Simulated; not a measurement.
The calculation used DFT PBE, scalar-relativistic, plane waves, PAW. All cells share a 420 eV cutoff and Γ-centred k meshes spaced about 0.3 Å⁻¹ or finer (0.25 for metals, 2π included). No spin polarisation in the final relaxations.

These are static total energies at zero pressure. All come from trial cells, and lower structures may exist.

Task: Order these relaxed structures of SiMo3 by energy, lowest first, with the energy over the lowest of them.
A.

```cif
data_structure
_symmetry_space_group_name_H-M 'Pm-3n'
_symmetry_Int_Tables_number 223
_cell_length_a 4.9064
_cell_length_b 4.9064
_cell_length_c 4.9064
_cell_angle_alpha 90.000
_cell_angle_beta 90.000
_cell_angle_gamma 90.000
_cell_volume 118.11
loop_
_atom_site_label
_atom_site_type_symbol
_atom_site_symmetry_multiplicity
_atom_site_Wyckoff_symbol
_atom_site_fract_x
_atom_site_fract_y
_atom_site_fract_z
_atom_site_occupancy
Si1 Si 2 a 0.50000 0.50000 0.50000 1
Mo1 Mo 6 c 0.00000 0.50000 0.75000 1
```

B.

```cif
data_structure
_symmetry_space_group_name_H-M 'P4/mmm'
_symmetry_Int_Tables_number 123
_cell_length_a 3.2531
_cell_length_b 3.2531
_cell_length_c 5.6849
_cell_angle_alpha 90.000
_cell_angle_beta 90.000
_cell_angle_gamma 90.000
_cell_volume 60.16
loop_
_atom_site_label
_atom_site_type_symbol
_atom_site_symmetry_multiplicity
_atom_site_Wyckoff_symbol
_atom_site_fract_x
_atom_site_fract_y
_atom_site_fract_z
_atom_site_occupancy
Si1 Si 1 a 0.00000 0.00000 0.00000 1
Mo1 Mo 2 h 0.50000 0.50000 0.23509 1
Mo2 Mo 1 b 0.00000 0.00000 0.50000 1
```

C.

```cif
data_structure
_symmetry_space_group_name_H-M 'P6_3/mmc'
_symmetry_Int_Tables_number 194
_cell_length_a 5.4216
_cell_length_b 5.4216
_cell_length_c 4.7067
_cell_angle_alpha 90.000
_cell_angle_beta 90.000
_cell_angle_gamma 120.000
_cell_volume 119.81
loop_
_atom_site_label
_atom_site_type_symbol
_atom_site_symmetry_multiplicity
_atom_site_Wyckoff_symbol
_atom_site_fract_x
_atom_site_fract_y
_atom_site_fract_z
_atom_site_occupancy
Si1 Si 2 c 0.33333 0.66667 0.25000 1
Mo1 Mo 6 h 0.66571 0.83286 0.75000 1
```

Result: A (0 meV/atom), C (231 meV/atom), B (254 meV/atom). Forms: A A15 type, Pm-3n; C Ni3Sn (D0_19) type, P6_3/mmc; B P4/mmm. Counting Mo atoms around Si (those within 1.25 times the shortest such distance or 1.15 times the sum of covalent radii): A has Si 12; C has Si 12; B has Si 10.

With atoms moved at random, Pm-3n came back. Without a clear test, and held by symmetry: P6_3/mmc and P4/mmm. The Pm-3n cell has the structure into which a cell as deposited in COD relaxes. Some types were kept out of the candidates beforehand, so the set may lack a known form.

Time and hardware: 7 of the runs behind this (PBE cell relaxation; inputs of 4 to 8 atoms) took 12 to 86 s of wall time each (median 53 s), on one thread of Intel Xeon at 2.7 GHz. Launch command: `dft run input.yaml --threads 1 --pin off --max-ram 2560MiB --backend cpu --events-out ev --progress --plain --runs-dir out`. The hosts were shared, and the program was a development build.
